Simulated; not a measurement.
**NbRu3 under changes of volume**

One of the cells (14.661 Å³/atom); the others are scaled copies at fixed shape and fractional positions:

```xyz
4
Lattice="3.8851 0.0000 0.0000 0.0000 3.8851 0.0000 0.0000 0.0000 3.8851" Properties=species:S:1:pos:R:3 pbc="T T T"
Ru    1.9426    0.0000    1.9426
Ru    1.9426    1.9426    0.0000
Ru    0.0000    1.9426    1.9426
Nb    0.0000    0.0000    0.0000
```

The cell comes from a database or a generator and needn't be the stable form of this composition.

* Program: an electronic-structure code
* Functional: r2SCAN
* Potentials or basis: built-in PAW
* Cutoff: 500 eV (not typed: the program's choice for these potentials)
* k mesh: 7 × 7 × 7
* Occupations: fermi-dirac, width 0.05 eV
* Spin: no spin polarisation

| volume (Å³/atom) | energy over the lowest point (meV/atom) | pressure (GPa) |
| --- | --- | --- |
| 13.781 | ? | ? |
| 14.074 | 10.89 | 9.2 |
| 14.367 | 0.00 | 2.8 |
| 14.661 | 0.34 | -3.0 |
| 14.954 | 10.71 | -8.2 |
| 15.247 | 30.10 | -12.8 |
| 15.540 | 57.48 | -17.0 |

What does the run at 13.781 Å³/atom give?

Energy over the lowest point 34.29 meV/atom; pressure 16.5 GPa.

Worked out: A Birch-Murnaghan fit of order 3 (a polynomial in V^(-2/3)) to the other rows has its minimum at 14.50 Å³/atom with B0 = V·E''(V) = 288 GPa and B' = 4.5. It gives 34.33 meV/atom at 13.781 Å³/atom, against the run's 34.29, and -dE/dV = 16.5 GPa, against 16.5.

Energies are extrapolated to zero smearing.

Caveats: the PAW data sets come from PBE, with cores solved anew for the run's functional, which leaves a small shift of forces and pressure.

Cost: 7 timed runs behind this (r2SCAN single point; inputs of 4 atoms) needed 3.2 to 3.6 s of wall time each (median 3.4 s), on 2 threads of Arm Neoverse V1. Launch command: `dft run input.yaml --threads 2 --pin off --max-ram 5632MiB --backend cpu --events-out ev --progress --plain --runs-dir out`. The hosts were shared, so the times are rough. The program was a development build.
